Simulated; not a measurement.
ZnCdSe2 (P3m1) from a database of computed structures, relaxed with r2SCAN, was run in a PAW code under altered settings. All numbers are computed, without spin polarisation but where a row says otherwise.

```xyz
4
Lattice="4.1543 0.0000 0.0000 -2.0772 3.5978 0.0000 0.0000 0.0000 6.8822" Properties=species:S:1:pos:R:3 pbc="T T T"
Zn    0.0000    0.0000    0.0043
Cd    2.0772    1.1993    3.3973
Se    2.0772    1.1993    0.7513
Se    0.0000    0.0000    4.4361
```

The base run's other keys:
```yaml
kpoints:
  mp_grid: { grid: [6, 6, 2] }
hamiltonian:
  xc: hse06
scf:
  occupations: { method: fixed }
  n_extra_bands: 5
```

It takes 19 iterations with 1985 plane waves at 420 eV and 14 k points, and leaves a mean stress of +0.59 GPa. The gap over this mesh is 1.727 eV. It ran on 4 threads of Arm Neoverse V2, with other jobs on the host.

Outcomes, with energy and stress as changes against the base:
```
                                      setting    outcome  ΔF (meV/atom)  Δ mean stress (GPa)  gap on the mesh (eV)  iterations  wall time
     PBE hybrid, exx coeff 0.3, omega 0.1 1/Å  converged              –                 -0.3                 2.286          20       36 s
hamiltonian.xc: r2scan50 (cutoff then 500 eV)  converged              –                 -1.5                 4.171          24       60 s
                        hamiltonian.xc: wpbeh  converged              –                  0.0                 1.600          20       35 s
    PBE hybrid, exx coeff -0.2, omega 0.3 1/Å    refused              –                    –                     –           –     0.03 s
                           basis.ecutwfc: 900    cut off              –                    –                     –          19    2.5 min
```
A dash marks a value that wasn't obtained or can't be compared. «Cut off» means the job's short time limit, which needn't be the setting's fault. Stress is positive in compression. The base took 34 s. The base's mesh is coarse for a hybrid, so its own values aren't converged.

- PBE hybrid, exx coeff 0.3, omega 0.1 1/Å. That is 30 % exact exchange, screened with ω = 0.1 1/Å, against HSE06's 25 % screened at 0.208 1/Å. The mean stress moves by -0.3 GPa and the gap on the mesh by +0.559 eV (to 2.286). Totals of different functionals aren't comparable. The program warns that on this mesh the truncation of the exchange isn't bounded, so part of the change can be an error of the mesh.
- hamiltonian.xc: r2scan50. The cutoff follows the functional, from 420 to 500 eV. The mean stress moves by -1.5 GPa and the gap on the mesh by +2.444 eV (to 4.171). It's another functional on the same cell, so totals aren't comparable.
- hamiltonian.xc: wpbeh. The mean stress moves by 0.0 GPa and the gap on the mesh by -0.127 eV (to 1.600). It's another functional on the same cell, so totals aren't comparable.
- PBE hybrid, exx coeff -0.2, omega 0.3 1/Å. The input is refused before any iteration. Error: invalid value for `hamiltonian.xc.exx.coeff`: must be finite and in (0, 1]; got -0.2
- basis.ecutwfc: 900. It was cut off at its time limit, after 19 iterations (the base needs 19).

The runs are scalar-relativistic, without spin-orbit coupling.

The program warns that its thresholds are loose for a hybrid's stress.

The meshes of the hybrids are coarse, so their gaps aren't converged to the digits shown.
